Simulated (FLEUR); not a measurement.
Here is a FLEUR MaX-R8.1 (later development tree) calculation.

The input inp.xml:

```xml
<?xml version="1.0" encoding="UTF-8" standalone="no"?>
<fleurInput fleurInputVersion="0.39">
   <comment>
      InRh                                                                                                
   </comment>
   <calculationSetup>
      <cutoffs Kmax="4.64" Gmax="14.4" GmaxXC="14.4" numbands="0"/>
      <scfLoop itmax="60" minDistance="0.00001" maxIterBroyd="15" imix="Anderson" alpha="0.05" precondParam="0.0" spinf="2.0" sdNocoIR="T"/>
      <coreElectrons ctail="T" frcor="F" kcrel="0" coretail_lmax="0"/>
      <xcFunctional name="PBEs" relativisticCorrections="F"/>
      <magnetism jspins="1"/>
      <soc l_soc="F" theta="0.0" phi="0.0" spav="F"/>
      <expertModes spex="0" secvar="F"/>
      <geometryOptimization l_f="F" forcealpha="1.0" forcemix="BFGS" epsdisp="0.00001" epsforce="0.00001"/>
      <ldaU l_linMix="F" mixParam="0.05" spinf="1.0"/>
   </calculationSetup>
   <cell>
      <bzIntegration valenceElectrons="38.0" mode="hist" fermiSmearingEnergy="0.00183747">
         <kPointListSelection listName="default-1"/>
         <!-- k-points included here -->
         <xi:include xmlns:xi="http://www.w3.org/2001/XInclude" href="kpts.xml"> </xi:include>
      </bzIntegration>
      <!-- symmetry operations included here -->
      <xi:include xmlns:xi="http://www.w3.org/2001/XInclude" href="sym.xml"> </xi:include>
      <bulkLattice scale="1.0">
         <bravaisMatrix>
            <row-1>    5.9371794115923509     0.0000000000000000     0.0000000000000000</row-1>
            <row-2>    0.0000000000000000     5.9371794115923509     0.0000000000000000</row-2>
            <row-3>    0.0000000000000000     0.0000000000000000     5.9371794115923509</row-3>
         </bravaisMatrix>
      </bulkLattice>
   </cell>
   <atomSpecies>
      <species name="Indium (In)" element="In" atomicNumber="49">
         <mtSphere radius="2.11" gridPoints="747" logIncrement="0.017"/>
         <atomicCutoffs lmax="9" lnonsphr="9"/>
         <electronConfig flipSpins="F">
            <coreConfig>(1s1/2) (2s1/2) (2p1/2) (2p3/2) (3s1/2) (3p1/2) (3p3/2) (3d3/2) (3d5/2)</coreConfig>
            <valenceConfig>(4s1/2) (4p1/2) (4p3/2) (5s1/2) (4d3/2) (4d5/2) (5p1/2) (5p3/2)</valenceConfig>
            <stateOccupation state="(5p1/2)" spinUp="0.166667" spinDown="0.166667"/>
            <stateOccupation state="(5p3/2)" spinUp="0.333333" spinDown="0.333333"/>
         </electronConfig>
         <energyParameters s="5" p="5" d="4" f="4"/>
         <lo type="SCLO" l="0" n="4" eDeriv="0"/>
         <lo type="SCLO" l="1" n="4" eDeriv="0"/>
         <lo type="SCLO" l="1" n="4" eDeriv="1"/>
         <lo type="SCLO" l="2" n="4" eDeriv="2"/>
         <lo type="SCLO" l="3" n="4" eDeriv="2"/>
      </species>
      <species name="Rhodium (Rh)" element="Rh" atomicNumber="45">
         <mtSphere radius="2.34" gridPoints="829" logIncrement="0.015"/>
         <atomicCutoffs lmax="10" lnonsphr="10"/>
         <electronConfig flipSpins="F">
            <coreConfig>(1s1/2) (2s1/2) (2p1/2) (2p3/2) (3s1/2) (3p1/2) (3p3/2) (3d3/2) (3d5/2)</coreConfig>
            <valenceConfig>(4s1/2) (4p1/2) (4p3/2) (5s1/2) (4d3/2) (4d5/2)</valenceConfig>
            <stateOccupation state="(5s1/2)" spinUp="0.500000" spinDown="0.500000"/>
            <stateOccupation state="(4d3/2)" spinUp="1.600000" spinDown="1.600000"/>
            <stateOccupation state="(4d5/2)" spinUp="2.400000" spinDown="2.400000"/>
         </electronConfig>
         <energyParameters s="5" p="5" d="4" f="4"/>
         <lo type="SCLO" l="0" n="4" eDeriv="0"/>
         <lo type="SCLO" l="1" n="4" eDeriv="0"/>
         <lo type="SCLO" l="1" n="4" eDeriv="1"/>
         <lo type="SCLO" l="2" n="4" eDeriv="2"/>
         <lo type="SCLO" l="3" n="4" eDeriv="2"/>
      </species>
   </atomSpecies>
   <atomGroups>
      <atomGroup species="Indium (In)">
         <relPos label="                   1">1.000/2.000 1.000/2.000 1.000/2.000</relPos>
         <force calculate="T" relaxXYZ="TTT"/>
      </atomGroup>
      <atomGroup species="Rhodium (Rh)">
         <relPos label="                   2">.0000000000 .0000000000 .0000000000</relPos>
         <force calculate="T" relaxXYZ="TTT"/>
      </atomGroup>
   </atomGroups>
   <output dos="F" band="F" slice="F">
      <checks vchk="F" cdinf="F"/>
      <bandDOS minEnergy="-.5*Htr" maxEnergy="0.5*Htr" sigma="0.015" storeEVData="T"/>
      <vacuumDOS vacdos="F" integ="F" star="F" nstars="0" locx1="0.0" locy1="0.0" locx2="0.0" locy2="0.0" nstm="0" tworkf="0.0"/>
      <unfoldingBand unfoldBand="F" supercellX="1" supercellY="1" supercellZ="1"/>
      <plotting iplot="0" polar="F">
         <plot TwoD="T" vec1="  1.0  0.0  0.0" vec2="  0.0  1.0  0.0" vec3="  0.0  0.0  1.0" zero="  0.0  0.0  0.0" file="plot"/>
      </plotting>
      <chargeDensitySlicing numkpt="0" minEigenval="0.0" maxEigenval="0.0" nnne="0" pallst="F"/>
      <specialOutput eonly="F"/>
      <moessbauerParams electricFieldGradient="T" isomerShift="T" coreHyperfine="T" valenceHyperfine="T"/>
      <magneticCircularDichroism mcd="F" energyLo="-10.0" energyUp="0.0"/>
   </output>
  <!-- We include the file relax.xml here to enable relaxations (see documentation) -->
  <xi:include xmlns:xi="http://www.w3.org/2001/XInclude" href="relax.xml"> <xi:fallback/> </xi:include>
</fleurInput>
```

File crystal.txt:

```
InRh
&input cartesian=F /
3.1418200417  0.0000000000  0.0000000000
0.0000000000  3.1418200417  0.0000000000
0.0000000000  0.0000000000  3.1418200417
1.8897261246
1.0 1.0 1.0

2
49 0.5000000000  0.5000000000  0.5000000000
45 0.0000000000  0.0000000000  0.0000000000

&kpt div1=8 div2=8 div3=8 gamma=T /
```

File inp.xml (bands):

```
<?xml version="1.0" encoding="UTF-8" standalone="no"?>
<fleurInput fleurInputVersion="0.39">
   <comment>
      InRh                                                                                                
   </comment>
   <calculationSetup>
      <cutoffs Kmax="4.64" Gmax="14.4" GmaxXC="14.4" numbands="0"/>
      <scfLoop itmax="60" minDistance="0.00001" maxIterBroyd="15" imix="Anderson" alpha="0.05" precondParam="0.0" spinf="2.0" sdNocoIR="T"/>
      <coreElectrons ctail="T" frcor="F" kcrel="0" coretail_lmax="0"/>
      <xcFunctional name="PBEs" relativisticCorrections="F"/>
      <magnetism jspins="1"/>
      <soc l_soc="F" theta="0.0" phi="0.0" spav="F"/>
      <expertModes spex="0" secvar="F"/>
      <geometryOptimization l_f="F" forcealpha="1.0" forcemix="BFGS" epsdisp="0.00001" epsforce="0.00001"/>
      <ldaU l_linMix="F" mixParam="0.05" spinf="1.0"/>
   </calculationSetup>
   <cell>
      <bzIntegration valenceElectrons="38.0" mode="hist" fermiSmearingEnergy="0.00183747">
         <kPointListSelection listName="path-1"/>
         <!-- k-points included here -->
         <xi:include xmlns:xi="http://www.w3.org/2001/XInclude" href="kpts.xml"> </xi:include>
      </bzIntegration>
      <!-- symmetry operations included here -->
      <xi:include xmlns:xi="http://www.w3.org/2001/XInclude" href="sym.xml"> </xi:include>
      <bulkLattice scale="1.0">
         <bravaisMatrix>
            <row-1>    5.9371794115923509     0.0000000000000000     0.0000000000000000</row-1>
            <row-2>    0.0000000000000000     5.9371794115923509     0.0000000000000000</row-2>
            <row-3>    0.0000000000000000     0.0000000000000000     5.9371794115923509</row-3>
         </bravaisMatrix>
      </bulkLattice>
   </cell>
   <atomSpecies>
      <species name="Indium (In)" element="In" atomicNumber="49">
         <mtSphere radius="2.11" gridPoints="747" logIncrement="0.017"/>
         <atomicCutoffs lmax="9" lnonsphr="9"/>
         <electronConfig flipSpins="F">
            <coreConfig>(1s1/2) (2s1/2) (2p1/2) (2p3/2) (3s1/2) (3p1/2) (3p3/2) (3d3/2) (3d5/2)</coreConfig>
            <valenceConfig>(4s1/2) (4p1/2) (4p3/2) (5s1/2) (4d3/2) (4d5/2) (5p1/2) (5p3/2)</valenceConfig>
            <stateOccupation state="(5p1/2)" spinUp="0.166667" spinDown="0.166667"/>
            <stateOccupation state="(5p3/2)" spinUp="0.333333" spinDown="0.333333"/>
         </electronConfig>
         <energyParameters s="5" p="5" d="4" f="4"/>
         <lo type="SCLO" l="0" n="4" eDeriv="0"/>
         <lo type="SCLO" l="1" n="4" eDeriv="0"/>
         <lo type="SCLO" l="1" n="4" eDeriv="1"/>
         <lo type="SCLO" l="2" n="4" eDeriv="2"/>
         <lo type="SCLO" l="3" n="4" eDeriv="2"/>
      </species>
      <species name="Rhodium (Rh)" element="Rh" atomicNumber="45">
         <mtSphere radius="2.34" gridPoints="829" logIncrement="0.015"/>
         <atomicCutoffs lmax="10" lnonsphr="10"/>
         <electronConfig flipSpins="F">
            <coreConfig>(1s1/2) (2s1/2) (2p1/2) (2p3/2) (3s1/2) (3p1/2) (3p3/2) (3d3/2) (3d5/2)</coreConfig>
            <valenceConfig>(4s1/2) (4p1/2) (4p3/2) (5s1/2) (4d3/2) (4d5/2)</valenceConfig>
            <stateOccupation state="(5s1/2)" spinUp="0.500000" spinDown="0.500000"/>
            <stateOccupation state="(4d3/2)" spinUp="1.600000" spinDown="1.600000"/>
            <stateOccupation state="(4d5/2)" spinUp="2.400000" spinDown="2.400000"/>
         </electronConfig>
         <energyParameters s="5" p="5" d="4" f="4"/>
         <lo type="SCLO" l="0" n="4" eDeriv="0"/>
         <lo type="SCLO" l="1" n="4" eDeriv="0"/>
         <lo type="SCLO" l="1" n="4" eDeriv="1"/>
         <lo type="SCLO" l="2" n="4" eDeriv="2"/>
         <lo type="SCLO" l="3" n="4" eDeriv="2"/>
      </species>
   </atomSpecies>
   <atomGroups>
      <atomGroup species="Indium (In)">
         <relPos label="                   1">1.000/2.000 1.000/2.000 1.000/2.000</relPos>
         <force calculate="T" relaxXYZ="TTT"/>
      </atomGroup>
      <atomGroup species="Rhodium (Rh)">
         <relPos label="                   2">.0000000000 .0000000000 .0000000000</relPos>
         <force calculate="T" relaxXYZ="TTT"/>
      </atomGroup>
   </atomGroups>
   <output dos="F" band="T" slice="F">
      <checks vchk="F" cdinf="F"/>
      <bandDOS minEnergy="-.5*Htr" maxEnergy="0.5*Htr" sigma="0.015" storeEVData="T"/>
      <vacuumDOS vacdos="F" integ="F" star="F" nstars="0" locx1="0.0" locy1="0.0" locx2="0.0" locy2="0.0" nstm="0" tworkf="0.0"/>
      <unfoldingBand unfoldBand="F" supercellX="1" supercellY="1" supercellZ="1"/>
      <plotting iplot="0" polar="F">
         <plot TwoD="T" vec1="  1.0  0.0  0.0" vec2="  0.0  1.0  0.0" vec3="  0.0  0.0  1.0" zero="  0.0  0.0  0.0" file="plot"/>
      </plotting>
      <chargeDensitySlicing numkpt="0" minEigenval="0.0" maxEigenval="0.0" nnne="0" pallst="F"/>
      <specialOutput eonly="F"/>
      <moessbauerParams electricFieldGradient="T" isomerShift="T" coreHyperfine="T" valenceHyperfine="T"/>
      <magneticCircularDichroism mcd="F" energyLo="-10.0" energyUp="0.0"/>
   </output>
  <!-- We include the file relax.xml here to enable relaxations (see documentation) -->
  <xi:include xmlns:xi="http://www.w3.org/2001/XInclude" href="relax.xml"> <xi:fallback/> </xi:include>
</fleurInput>
```

Potentials or basis: all-electron, FLAPW.

Command:

```console
$ inpgen -f crystal.txt -profile fastHighL
$ # inp.xml edited to the form shown
$ fleur_MPI
$ fleur_MPI   # second run, on inp.xml (bands)
```

Problem. What does it give for the band gap along the path?

Solution. None (metal or under the smearing width).

Levels at the corners of the path, in eV from the Fermi level:
| point | band 15 | band 16 | band 17 | band 18 | band 19 | band 20 | band 21 | band 22 | band 23 | band 24 |
| --- | --- | --- | --- | --- | --- | --- | --- | --- | --- | --- |
| Γ | -3.67 | -3.67 | -1.33 | -1.33 | -1.33 | 4.63 | 4.63 | 4.63 | 11.72 | 12.14 |
| X | -6.60 | -3.73 | -2.87 | -2.87 | -1.47 | 0.03 | 10.28 | 11.27 | 11.27 | 11.94 |
| M | -3.24 | -2.58 | -2.58 | -1.92 | -1.92 | -0.57 | 3.24 | 3.85 | 10.30 | 11.62 |
| Γ | -3.67 | -3.67 | -1.33 | -1.33 | -1.33 | 4.63 | 4.63 | 4.63 | 11.72 | 12.14 |
| R | -5.18 | -5.18 | -0.51 | -0.51 | 0.44 | 4.37 | 4.37 | 4.37 | 5.94 | 5.94 |
| X | -6.60 | -3.73 | -2.87 | -2.87 | -1.47 | 0.03 | 10.28 | 11.27 | 11.27 | 11.94 |
| M | -3.24 | -2.58 | -2.58 | -1.92 | -1.92 | -0.57 | 3.24 | 3.85 | 10.30 | 11.62 |
| R | -5.18 | -5.18 | -0.51 | -0.51 | 0.44 | 4.37 | 4.37 | 4.37 | 5.94 | 5.94 |

Caveat: spin-orbit coupling is left out, which moves the levels of the heavy elements.

The PBEsol band structure behind this (2 atoms in its input) took 41 s (wall time) on one thread of Arm Neoverse V2. The command was `inpgen -f crystal.txt -profile fastHighL; fleur_MPI; fleur_MPI (bands)`. The host was shared with other jobs, which can slow a run.
